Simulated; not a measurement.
An input for a plane-wave PAW code:

```yaml
crystal:
  lattice:
    - [1.8952232504, 1.0942076538, 6.7413653446]
    - [-1.8952232504, 1.0942076538, 6.7413653446]
    - [0.0, -2.1884153076, 6.7413653446]
  atoms:
    - { symbol: Sr, position: [0.2674185034, 0.2674185034, 0.2674185034] }
    - { symbol: Sr, position: [0.7325814966, 0.7325814966, 0.7325814966] }
    - { symbol: "N", position: [0.0, 0.0, 0.0] }
basis:
  ecutwfc: 420
  ecutrho_ratio: 4
kpoints:
  mp_grid: { grid: [10, 10, 10] }
hamiltonian:
  xc: pbesol
scf:
  occupations: { method: gaussian, width: 0.05 }
output:
  forces: true
  stress: true
  eigenvalues: true
```

The chain of runs began from a cell as deposited in COD, expanded in volume.

The output:

```
Pseudopotentials: kind: paw
Pseudopotential: Sr, paw, valence charge 10, recommended cutoff 420 eV (normal), Sr.paw
Pseudopotential: N, paw, valence charge 5, recommended cutoff 420 eV (normal), N.paw
Crystal: 3 atoms, lattice volume = 83.880 Å³
Basis set: ecut = 420 eV, 1655 PW (Γ), FFT grids on a1−a3, a2−a3, a3, exchange–correlation on 54×54×96 points (8 copies of the dense FFT grid, shifted against one another)
Bands: 17, of which v1, the nominal top of the filled ones, is band 13 counted from 1 (12 counted from 0)
Symmetry: 12 space group operations
Space group: R-3m (ITA 166), of the structure as read, at distance tolerance 4.4e-5 Å
k-points: 116 of 1000
Initial density: superposition of atomic densities (neutral atoms: chi_scale 0, normalization atom), corrected by the library's trained network
Initial wavefunctions: pseudopotential atomic-orbital guess
Functional: x = pbesol(κ = 0.804, μ = 0.12346), c = pbesol(β = 0.046)
```

```
SCF iter   1: F=—  HF=-7364.789825 eV  |F-HF|=—  |Δ(HF+E_count)|=         —  Δρ=8.29e-3  dr2=7.15e-2
SCF iter   2: F=—  HF=-7364.778269 eV  |F-HF|=—  |Δ(HF+E_count)|=   1.16e-2  Δρ=2.27e-3  dr2=6.08e-3
SCF iter   3: F=—  HF=-7364.777874 eV  |F-HF|=—  |Δ(HF+E_count)|=   3.96e-4  Δρ=9.18e-4  dr2=1.84e-3
SCF iter   4: F=—  HF=-7364.777649 eV  |F-HF|=—  |Δ(HF+E_count)|=   2.25e-4  Δρ=3.08e-4  dr2=4.47e-4
SCF iter   5: F=—  HF=-7364.777555 eV  |F-HF|=—  |Δ(HF+E_count)|=   9.40e-5  Δρ=1.48e-4  dr2=1.09e-4
SCF iter   6: F=—  HF=-7364.777519 eV  |F-HF|=—  |Δ(HF+E_count)|=   3.58e-5  Δρ=7.54e-5  dr2=3.93e-6
SCF iter   7: F=—  HF=-7364.777538 eV  |F-HF|=—  |Δ(HF+E_count)|=   1.87e-5  Δρ=1.47e-5  dr2=2.18e-7
SCF iter   8: F=-7364.777538 eV  HF=-7364.777538 eV  |F-HF|=3.11e-9  |Δ(HF+E_count)|=   5.63e-8  Δρ=4.51e-6  dr2=1.99e-8
```

```
SCF 1 converged in 8 iterations: F = -7364.777538 eV  dr2 = 1.99e-8
SCF converged after 8 iterations
Free energy (F): -7364.777538 eV
E sigma→0 (E₀):  -7364.776658 eV
Entropy (-TS):   -0.001760 eV (-0.587 meV/atom)
Fermi energy:    7.301817 eV
--- Forces (eV/Å), atoms counted from 1 ---
  atom   1  Sr     0.00000000     0.00000000    -0.23917218
  atom   2  Sr     0.00000000     0.00000000     0.23917218
  atom   3  N      0.00000000     0.00000000     0.00000000
--- Stress (GPa, compression-positive) ---
        0.496742       0.000000       0.000000
        0.000000       0.496742       0.000000
        0.000000       0.000000       1.884426
  P = ⅓ Tr σ = 0.9593 GPa (9.593 kbar)
--- Band table (eV; the first three rows and the last of 116) ---
  k-point 0: bands = ["-27.6501", "-27.5359", "-10.3438", "-9.5101", "-9.5101", "-9.4116", "-9.4059", "-9.4059", "-4.4770", "4.3267", "5.3471", "5.5891", "5.5891", "10.3458", "10.3707", "10.7416", "10.7416"]
  k-point 1: bands = ["-27.6426", "-27.5334", "-10.3279", "-9.5925", "-9.5329", "-9.4618", "-9.4085", "-9.3980", "-4.4400", "4.4797", "5.0284", "5.6219", "6.0179", "9.8715", "10.4415", "10.6919", "10.8675"]
  k-point 2: bands = ["-27.6221", "-27.5276", "-10.2971", "-9.7716", "-9.5863", "-9.5793", "-9.4211", "-9.4025", "-4.3633", "4.7727", "4.9336", "5.6969", "6.4856", "9.2241", "10.1129", "10.8539", "11.2041"]
  k-point 115: bands = ["-27.6474", "-27.5386", "-10.2925", "-9.5069", "-9.5069", "-9.4802", "-9.4092", "-9.4092", "-4.4508", "4.0024", "5.5986", "5.5986", "6.5227", "8.0332", "10.8668", "10.8668", "10.8890"]
```

In short (PBEsol): pressure 1.0 GPa, gap on the mesh zero (metallic), largest force component 0.239 eV/Å.

The cell is a metal with an odd number of electrons, and spin polarisation wasn't tried.

Run times: of two timed runs behind this (PBEsol single point; inputs of 3 atoms), the shorter took 4.5 s of wall time and the longer 21 s, on 4 threads (processor not recorded). The program was a development build.
